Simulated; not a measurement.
# How much does the functional matter for the cell of YGe₂Ru₂?

The starting cell is an entry of the Crystallography Open Database (1985):

```
Y Ge Ru
1.0
    -2.11250    2.11250    4.91850
     2.11250   -2.11250    4.91850
     2.11250    2.11250   -4.91850
Y Ge Ru
1 2 2
Cartesian
  0.0000 0.0000 0.0000
  0.0000 0.0000 3.6495
  0.0000 0.0000 6.1875
  0.0000 2.1125 2.4592
  2.1125 0.0000 2.4592
```

Atoms and cell were relaxed at zero pressure with plane-wave PAW DFT (one set of PAW datasets, made under PBE, for all functionals; 420 eV, r2SCAN 500 eV; 8×8×8 Γ-centred mesh, fermi-dirac occupations of width 0.100 eV; no spin polarisation, no spin-orbit coupling, no dispersion correction), keeping the symmetry (I4/mmm, No. 139).

Question: How do the functionals compare with each other and with the entry?

Answer: The relaxed conventional cells:

```json
{"functional": "LDA", "a (Å)": "4.169", "c (Å)": "9.732", "volume (Å³/atom)": "16.91"}
{"functional": "PBEsol", "a (Å)": "4.200", "c (Å)": "9.817", "volume (Å³/atom)": "17.32"}
{"functional": "PBE", "a (Å)": "4.256", "c (Å)": "9.915", "volume (Å³/atom)": "17.96"}
{"functional": "r2SCAN", "a (Å)": "4.239", "c (Å)": "9.816", "volume (Å³/atom)": "17.64"}
{"functional": "the entry", "a (Å)": "4.225", "c (Å)": "9.837", "volume (Å³/atom)": "17.56"}
```

LDA gives the smallest volume and PBE the largest, 6.2 % more, the usual order, since LDA overbinds and PBE's gradient terms loosen the lattice. Against the entry's volume: LDA -3.7 %, PBEsol -1.4 %, PBE +2.3 %, r2SCAN +0.5 %; r2SCAN comes nearest.

Caveats: each relaxation keeps the start's symmetry, so a distorted cell may lie lower; computed cells are at 0 K with fixed nuclei, while the entry holds thermal expansion, often some tenths of a per cent in volume and more in soft crystals.

Run times: 5 timed runs behind this (inputs of 5 atoms) took 23 to 46 s of wall time each (median 29 s), on 2 threads of Intel Xeon 6975P-C (Granite Rapids). Launch command: `dft run input.yaml --threads 2 --pin off --max-ram 5632MiB --backend cpu --events-out ev --progress --plain --runs-dir out`. The hosts were shared with other jobs. The program was a development build.
